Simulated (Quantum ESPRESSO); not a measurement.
# AlAs (F-43m) in Quantum ESPRESSO: settings compared

The runs below take AlAs through dielectric tensor, with LDA, PBE, PBEsol, WC.

All numbers are computed with Quantum ESPRESSO 7.5; they aren't measurements. Logs are shortened: lines on timing, memory, paths and dates and some standing lists are left out, and cuts for length are marked.

**What was measured.**

A printed reference work, textbook reports, for a bulk crystal of AlAs: high-frequency dielectric constant 8.16.

The runs below are set against these values where they give the same quantity.

## (1) The structure

Symmetry: F-43m, No. 216, cubic system. Conventional cell: a = 5.661 Å, b = 5.661 Å, c = 5.661 Å, α = 90.00°, β = 90.00°, γ = 90.00°. As (site symmetry -43m) has 4 Al at 2.45 Å as nearest neighbours. Al (site symmetry -43m) has 4 As at 2.45 Å as nearest neighbours.

## (2) Dielectric tensor, LDA

Contents of pw.in:

```
&CONTROL
  calculation = 'scf'
  prefix = 'pwscf'
  outdir = './tmp'
  pseudo_dir = './pseudo'
  tprnfor = .true.
  tstress = .true.
  disk_io = 'low'
/
&SYSTEM
  ibrav = 0
  nat = 2
  ntyp = 2
  ecutwfc = 80
  nbnd = 15
  occupations = 'smearing'
  smearing = 'fd'
  degauss = 0.00367493
/
&ELECTRONS
  conv_thr = 4d-10
  electron_maxstep = 120
  mixing_beta = 0.5
/
ATOMIC_SPECIES
As    74.9216 As.upf
Al    26.9815 Al.upf
CELL_PARAMETERS angstrom
   0.0000000000    2.8304000000    2.8304000000
   2.8304000000    0.0000000000    2.8304000000
   2.8304000000    2.8304000000    0.0000000000
ATOMIC_POSITIONS crystal
As     0.7500000000    0.7500000000    0.7500000000
Al     0.0000000000    0.0000000000    0.0000000000
K_POINTS automatic
6 6 6 1 1 1
```

Contents of gamma.in:

```
&CONTROL
  calculation = 'bands'
  prefix = 'pwscf'
  outdir = './tmp'
  pseudo_dir = './pseudo'
  disk_io = 'low'
  verbosity = 'high'
/
&SYSTEM
  ibrav = 0
  nat = 2
  ntyp = 2
  ecutwfc = 80
  nbnd = 15
  occupations = 'smearing'
  smearing = 'fd'
  degauss = 0.00367493
/
&ELECTRONS
  conv_thr = 1d-08
  electron_maxstep = 120
  mixing_beta = 0.5
  diago_full_acc = .true.
  startingwfc = 'random'
/
ATOMIC_SPECIES
As    74.9216 As.upf
Al    26.9815 Al.upf
CELL_PARAMETERS angstrom
   0.0000000000    2.8304000000    2.8304000000
   2.8304000000    0.0000000000    2.8304000000
   2.8304000000    2.8304000000    0.0000000000
ATOMIC_POSITIONS crystal
As     0.7500000000    0.7500000000    0.7500000000
Al     0.0000000000    0.0000000000    0.0000000000
K_POINTS crystal
1
0.0 0.0 0.0 1
```

Contents of scf2.in:

```
&CONTROL
  calculation = 'scf'
  prefix = 'pwscf'
  outdir = './tmp'
  pseudo_dir = './pseudo'
  tprnfor = .true.
  tstress = .true.
  disk_io = 'low'
/
&SYSTEM
  ibrav = 0
  nat = 2
  ntyp = 2
  ecutwfc = 80
  nbnd = 15
  occupations = 'fixed'
/
&ELECTRONS
  conv_thr = 1d-13
  electron_maxstep = 120
  mixing_beta = 0.5
  startingpot = 'file'
/
ATOMIC_SPECIES
As    74.9216 As.upf
Al    26.9815 Al.upf
CELL_PARAMETERS angstrom
   0.0000000000    2.8304000000    2.8304000000
   2.8304000000    0.0000000000    2.8304000000
   2.8304000000    2.8304000000    0.0000000000
ATOMIC_POSITIONS crystal
As     0.7500000000    0.7500000000    0.7500000000
Al     0.0000000000    0.0000000000    0.0000000000
K_POINTS automatic
6 6 6 1 1 1
```

Contents of ph.in:

```
dielectric of AlAs
&INPUTPH
  prefix = 'pwscf'
  outdir = './tmp'
  tr2_ph = 1d-18
  fildyn = 'dyn'
  niter_ph = 90
  alpha_mix(1) = 0.7
  epsil = .true.
  trans = .false.
  zeu = .true.
/
0.0000000000 0.0000000000 0.0000000000
```

Potentials or basis: PseudoDojo 0.4.1 SR LDA standard.

Command:

```bash
$ OMP_NUM_THREADS=1 pw.x -in pw.in > pw.out
$ OMP_NUM_THREADS=1 pw.x -in gamma.in > gamma.out
$ OMP_NUM_THREADS=1 pw.x -in scf2.in > scf2.out
$ OMP_NUM_THREADS=1 ph.x -in ph.in > ph.out
```

pw.out:

```text
This program is part of the open-source Quantum ESPRESSO suite
     for quantum simulation of materials; please cite
[... 9 lines left out ...]
     --------------------
     sticks:   dense  smooth     PW     G-vecs:    dense   smooth      PW
     Sum        1261    1261    379                29603    29603    4813

     Using Slab Decomposition

     bravais-lattice index     =            0
     lattice parameter (alat)  =       7.5642  a.u.
     unit-cell volume          =     306.0343 (a.u.)^3
     number of atoms/cell      =            2
     number of atomic types    =            2
     number of electrons       =        18.00
     number of Kohn-Sham states=           15
     kinetic-energy cutoff     =      80.0000  Ry
     charge density cutoff     =     320.0000  Ry
     scf convergence threshold =      4.0E-10
     mixing beta               =       0.5000
     number of iterations used =            8  plain     mixing
     Exchange-correlation= SLA  PW   NOGX NOGC
                           (   1   4   0   0   0   0   0)

     celldm(1)=   7.564177  celldm(2)=   0.000000  celldm(3)=   0.000000
     celldm(4)=   0.000000  celldm(5)=   0.000000  celldm(6)=   0.000000

     crystal axes: (cart. coord. in units of alat)
               a(1) = (   0.000000   0.707107   0.707107 )
               a(2) = (   0.707107   0.000000   0.707107 )
               a(3) = (   0.707107   0.707107   0.000000 )

     reciprocal axes: (cart. coord. in units 2 pi/alat)
               b(1) = ( -0.707107  0.707107  0.707107 )
               b(2) = (  0.707107 -0.707107  0.707107 )
               b(3) = (  0.707107  0.707107 -0.707107 )

     PseudoPot. # 1 for As read from file:
     As.upf
     Pseudo is Norm-conserving + core correction, Zval = 15.0
     Generated using ONCVPSP code by D. R. Hamann
     Using radial grid of 1326 points,  6 beta functions with:
                l(1) =   0
                l(2) =   0
                l(3) =   1
                l(4) =   1
                l(5) =   2
                l(6) =   2

     PseudoPot. # 2 for Al read from file:
     Al.upf
     Pseudo is Norm-conserving + core correction, Zval =  3.0
     Generated using ONCVPSP code by D. R. Hamann
     Using radial grid of 1854 points,  6 beta functions with:
                l(1) =   0
                l(2) =   0
                l(3) =   1
                l(4) =   1
                l(5) =   2
                l(6) =   2

     atomic species   valence    mass     pseudopotential
     As               15.00    74.92160     As( 1.00)
     Al                3.00    26.98150     Al( 1.00)

     24 Sym. Ops. (no inversion) found

   Cartesian axes

     site n.     atom                  positions (alat units)
         1        As     tau(   1) = (   1.0606602   1.0606602   1.0606602  )
         2        Al     tau(   2) = (   0.0000000   0.0000000   0.0000000  )

     number of k points=    28  Fermi-Dirac smearing, width (Ry)=  0.0037
                       cart. coord. in units 2pi/alat
        k(    1) = (   0.0589256   0.0589256   0.0589256), wk =   0.0185185
        k(    2) = (   0.1767767   0.1767767  -0.0589256), wk =   0.0555556
        k(    3) = (   0.2946278   0.2946278  -0.1767767), wk =   0.0555556
        k(    4) = (  -0.2946278  -0.2946278   0.4124790), wk =   0.0555556
        k(    5) = (  -0.1767767  -0.1767767   0.2946278), wk =   0.0555556
        k(    6) = (  -0.0589256  -0.0589256   0.1767767), wk =   0.0555556
[... 20 lines left out ...]
        k(   27) = (   0.2946278   0.2946278   0.2946278), wk =   0.0185185
        k(   28) = (  -0.2946278  -0.2946278   0.8838835), wk =   0.0555556

     Dense  grid:    29603 G-vectors     FFT dimensions: (  45,  45,  45)

     Initial potential from superposition of free atoms

     starting charge      17.9976, renormalised to      18.0000
     Starting wfcs are   13 randomized atomic wfcs +    2 random wfcs

     Self-consistent Calculation

     iteration #  1     ecut=    80.00 Ry     beta= 0.50
     Davidson diagonalization with overlap
     ethr =  1.00E-02,  avg # of iterations =  6.4

     Threshold (ethr) on eigenvalues was too large:
     Diagonalizing with lowered threshold

     Davidson diagonalization with overlap
     ethr =  3.69E-04,  avg # of iterations =  2.7

     total energy              =    -216.73813488 Ry
     estimated scf accuracy    <       0.06668477 Ry

     iteration #  2     ecut=    80.00 Ry     beta= 0.50
     Davidson diagonalization with overlap
     ethr =  3.70E-04,  avg # of iterations =  1.9
[... 43 lines left out ...]
     total energy              =    -216.74421619 Ry
     estimated scf accuracy    <       0.00000001 Ry

     iteration #  9     ecut=    80.00 Ry     beta= 0.50
     Davidson diagonalization with overlap
     ethr =  5.88E-11,  avg # of iterations =  2.0

     End of self-consistent calculation

          k = 0.0589 0.0589 0.0589 (  3713 PWs)   bands (ev):

   -28.3214 -28.3213 -28.3213 -28.3093 -28.3093  -5.6021   5.4363   6.1702
     6.1702   8.6452  10.6106  10.6482  10.6482  14.9605  14.9605

          k = 0.1768 0.1768-0.0589 (  3696 PWs)   bands (ev):

   -28.3213 -28.3211 -28.3209 -28.3093 -28.3092  -5.2558   3.5938   5.3343
     6.0444   9.3234  10.8671  10.9281  11.9561  13.8477  14.9028
[... 63 lines left out ...]
   -28.3211 -28.3205 -28.3203 -28.3093 -28.3090  -4.2747   1.0795   4.3049
     5.1695   9.3780  10.5287  11.8237  13.5295  15.5409  16.7142

          k =-0.6482 0.0589 0.0589 (  3694 PWs)   bands (ev):

   -28.3220 -28.3195 -28.3195 -28.3098 -28.3084  -3.7775   0.9194   3.8249
     4.1426   7.8487   8.8159  15.7080  15.8220  17.2070  18.2508

          k =-0.5303 0.1768-0.0589 (  3703 PWs)   bands (ev):

   -28.3217 -28.3200 -28.3198 -28.3096 -28.3087  -4.0670   1.3809   3.6257
     4.3049   8.8491  10.1553  12.6657  14.5391  16.4424  17.5716

          k =-0.4125 0.0589 0.0589 (  3677 PWs)   bands (ev):

   -28.3218 -28.3202 -28.3202 -28.3096 -28.3088  -4.6249   2.3325   4.5386
     4.6972   8.6672   9.7708  12.9536  13.4593  14.9696  16.9138

          k = 0.1768 0.1768 0.1768 (  3705 PWs)   bands (ev):
[... 41 lines left out ...]
   -28.3211 -28.3205 -28.3205 -28.3092 -28.3092  -4.4062   0.9505   5.4656
     5.4656   8.3184  10.9615  10.9615  13.8653  16.3650  16.5156

          k =-0.2946-0.2946 0.8839 (  3689 PWs)   bands (ev):

   -28.3210 -28.3204 -28.3202 -28.3092 -28.3091  -4.1227   0.8934   3.9390
     5.1336   9.2281  10.9367  11.7980  14.3035  15.5401  16.0487

     the Fermi energy is     7.0028 ev

!    total energy              =    -216.74421619 Ry
     estimated scf accuracy    <          5.7E-11 Ry
     smearing contrib. (-TS)   =      -0.00000000 Ry
     internal energy E=F+TS    =    -216.74421619 Ry

     The total energy is F=E-TS. E is the sum of the following terms:
     one-electron contribution =    -135.67467765 Ry
     hartree contribution      =      74.95762236 Ry
     xc contribution           =     -48.98843486 Ry
     ewald contribution        =    -107.03872604 Ry

     convergence has been achieved in   9 iterations

     Forces acting on atoms (cartesian axes, Ry/au):

     atom    1 type  1   force =     0.00000000   -0.00000000    0.00000000
     atom    2 type  2   force =     0.00000000    0.00000000    0.00000000

     Total force =     0.000000     Total SCF correction =     0.000000

     Computing stress (Cartesian axis) and pressure

          total   stress  (Ry/bohr**3)                   (kbar)     P=      -15.25
  -0.00010368  -0.00000000  -0.00000000          -15.25       -0.00       -0.00
  -0.00000000  -0.00010368  -0.00000000           -0.00      -15.25       -0.00
  -0.00000000  -0.00000000  -0.00010368           -0.00       -0.00      -15.25

=------------------------------------------------------------------------------=
   JOB DONE.
=------------------------------------------------------------------------------=
```

gamma.out:

```text
This program is part of the open-source Quantum ESPRESSO suite
     for quantum simulation of materials; please cite
         "P. Giannozzi et al., J. Phys.:Condens. Matter 21 395502 (2009);
         "P. Giannozzi et al., J. Phys.:Condens. Matter 29 465901 (2017);
         "P. Giannozzi et al., J. Chem. Phys. 152 154105 (2020);
     in publications or presentations arising from this work. More details at
[... 343 lines left out ...]

          k = 0.0000 0.0000 0.0000 (  3695 PWs)   bands (ev):

   -28.3215 -28.3215 -28.3215 -28.3094 -28.3094  -5.6702   6.2465   6.2465
     6.2465   8.0851  10.5115  10.5115  10.5115  14.8892  15.3345

=------------------------------------------------------------------------------=
   JOB DONE.
=------------------------------------------------------------------------------=
```

scf2.out:

```text
This program is part of the open-source Quantum ESPRESSO suite
     for quantum simulation of materials; please cite
[... 9 lines left out ...]
     --------------------
     sticks:   dense  smooth     PW     G-vecs:    dense   smooth      PW
     Sum        1261    1261    379                29603    29603    4813
[... 321 lines left out ...]
  -0.00010372  -0.00000000  -0.00000000          -15.26       -0.00       -0.00
  -0.00000000  -0.00010372  -0.00000000           -0.00      -15.26       -0.00
  -0.00000000  -0.00000000  -0.00010372           -0.00       -0.00      -15.26

=------------------------------------------------------------------------------=
   JOB DONE.
=------------------------------------------------------------------------------=
```

Run time: 13 min. Hardware: 1 thread of Intel Xeon at 2.50GHz (Skylake/Cascade Lake), shared host; peak memory 0.09 GiB.

Results:

```
Free energy                             : -2948.9553 eV
Pressure                                : -1.5 GPa
Electronic dielectric tensor (diagonal) : 9.55
Born charges (mean of the diagonal)     : As -2.15; Al +2.15 e
```

Electronic dielectric tensor:
```
9.55 0.00 0.00
0.00 9.55 0.00
0.00 0.00 9.55
```

Born effective charge tensors (e):
atom 1, As
```
-2.15  0.00  0.00
 0.00 -2.15  0.00
 0.00  0.00 -2.15
```
atom 2, Al
```
2.15 0.00 0.00
0.00 2.15 0.00
0.00 0.00 2.15
```

(Continued in part 2 of 3.)
